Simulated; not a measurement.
Crystal: Ba2CoWO6.

```
W Ba Co O
1.0
     0.00000    4.05399    4.05399
     4.05399    0.00000    4.05399
     4.05399    4.05399    0.00000
W Ba Co O
1 2 1 6
Direct
  0.50000 0.50000 0.50000
  0.75000 0.75000 0.75000
  0.25000 0.25000 0.25000
  0.00000 0.00000 0.00000
  0.73750 0.73750 0.26250
  0.26250 0.26250 0.73750
  0.73750 0.26250 0.73750
  0.26250 0.73750 0.73750
  0.26250 0.73750 0.26250
  0.73750 0.26250 0.26250
```

- Program: an electronic-structure code
- Task: relaxation of cell and atoms
- Functional: PBEsol
- Potentials or basis: built-in PAW
- Cutoff: 420 eV (not typed: the program's choice for these potentials)
- k mesh: 6 × 6 × 6
- Occupations: fermi-dirac, width 0.05 eV
- Spin: collinear spin, ferromagnetic start
- Starting moments: [0.0, 0.0, 0.0, 2.0, 0.0, 0.0, 0.0, 0.0, 0.0, 0.0] μB

At the start: volume 13.33 Å³/atom.

Problem. How do energy, volume and symmetry change on relaxing?

Solution. It ends after 6 steps and the volume is 12.88 Å³/atom (-3.4 %); space group Fm-3m (No. 225, to 0.05 Å); moment 3.00 μB per cell.

The path:
```csv
step,energy change (eV),largest force (eV/Å),volume (Å³)
1,0.0000,0.5238,133.25
2,-0.0978,0.2571,129.23
3,-0.1050,0.0060,128.90
4,-0.0911,0.0058,128.90
5,-0.0917,0.0004,128.77
6,-0.0917,0.0003,128.77
```

Final structure:
```yaml
crystal:
  lattice:
    - [0.00000, 4.00799, 4.00799]
    - [4.00799, 0.00000, 4.00799]
    - [4.00799, 4.00799, 0.00000]
  atoms:
    - { symbol: W, position: [0.50000, 0.50000, 0.50000] }
    - { symbol: Ba, position: [0.75000, 0.75000, 0.75000] }
    - { symbol: Ba, position: [0.25000, 0.25000, 0.25000] }
    - { symbol: Co, position: [0.00000, 0.00000, 0.00000] }
    - { symbol: O, position: [0.74105, 0.74105, 0.25895] }
    - { symbol: O, position: [0.25895, 0.25895, 0.74105] }
    - { symbol: O, position: [0.74105, 0.25895, 0.74105] }
    - { symbol: O, position: [0.25895, 0.74105, 0.74105] }
    - { symbol: O, position: [0.25895, 0.74105, 0.25895] }
    - { symbol: O, position: [0.74105, 0.25895, 0.25895] }
```

Caveat: the plane-wave basis is chosen anew once the cell has moved, so the energies of steps on either side of that aren't comparable; the pressure holds a Pulay correction of +0.6 GPa for the finite cutoff; a cell with one magnetic atom can't hold antiferromagnetic order, which such compounds often take; the PAW data sets come from PBE, with cores solved anew for the run's functional, which leaves a small shift of forces and pressure.

Run time: the PBEsol cell relaxation behind this (10 atoms in its input) needed 28 s (wall time) on 4 threads of AMD EPYC 7R13 (Zen 3), with a peak memory of 0.73 GiB. The command was `dft run input.yaml --threads 4 --pin off --max-ram 11264MiB --backend cpu --events-out ev --progress --plain --runs-dir out`. The host was shared, so the time is rough. The program was a development build.
